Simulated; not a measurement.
**K₃NaSe₂O₈: a ladder of calculations**

Cell of run 1: a Materials Project structure (computed, not necessarily an observed phase), taken as it stands.

Space group P-3m1 (No. 164); a = 5.8141, c = 7.4564 Å, γ = 120.00°.

```csv
site,Wyckoff,site symmetry,x,y,z
K1,1b,-3m.,0.0000,0.0000,0.5000
K2,2d,3m.,0.6667,0.3333,0.1612
Na,1a,-3m.,0.0000,0.0000,0.0000
Se,2d,3m.,0.6667,0.3333,0.7214
O7,6i,.m.,0.3593,0.1797,0.8024
O13,2d,3m.,0.3333,0.6667,0.4979
```

One atom of each set is listed.

Relaxed positions (PBE, cell held):

K1 (0.0000, 0.0000, 0.5000)
K2 (0.6667, 0.3333, 0.1592)
Na (0.0000, 0.0000, 0.0000)
Se (0.6667, 0.3333, 0.7189)
O7 (0.3578, 0.1789, 0.8004)
O13 (0.3333, 0.6667, 0.5014)

All runs are DFT with the program (plane waves and PAW, scalar-relativistic unless spin–orbit coupling is named, Γ-centred meshes, Fermi–Dirac smearing where given) in this cell.

Run 1: PBE, atoms as given; 420 eV, 5×5×4 k-points, smearing 0.02 eV.
Run 2: PBE, atoms relaxed; 420 eV, 5×5×4 k-points, smearing 0.02 eV.
Run 3: r2SCAN, at the relaxed atoms; 500 eV, 5×5×4 k-points, smearing 0.02 eV.

```csv
run,Se V_zz (η),O7 V_zz (η),O13 V_zz (η)
1,-2.53 (0.00),16.29 (0.00),17.24 (0.00)
2,-2.55 (0.00),16.57 (0.00),17.53 (0.00)
3,?,?,?
```

V_zz in 10²¹ V/m²; 3 of the 6 sets of like atoms are followed.

Task: Estimate the row of run 3.

Result: Se: -2.84 (0.00); O7: 17.18 (0.00); O13: 18.03 (0.00). It lies nearest to run 2, from whose tensors on these sites it differs by 0.61 at most (largest principal value of the difference, on O7). Taken one at a time, the functional (r2SCAN with its higher cutoff) moves the tensors on these sites by up to 0.61 (largest principal value of the change, on O7), the positions of the atoms (as given or relaxed) by 0.29 (O13).

In runs 1, 3 the atoms aren't at the calculated equilibrium (largest force 0.33, 0.71 eV/Å).

Time and hardware: 3 timed runs behind this (inputs of 14 atoms) needed 25 to 57 s of wall time each, on one thread of Arm Neoverse V1. Launch command: `dft run input.yaml --threads 1 --pin off --max-ram 2560MiB --backend cpu --events-out ev --progress --plain --runs-dir out`. The hosts were shared, and the program was a development build.
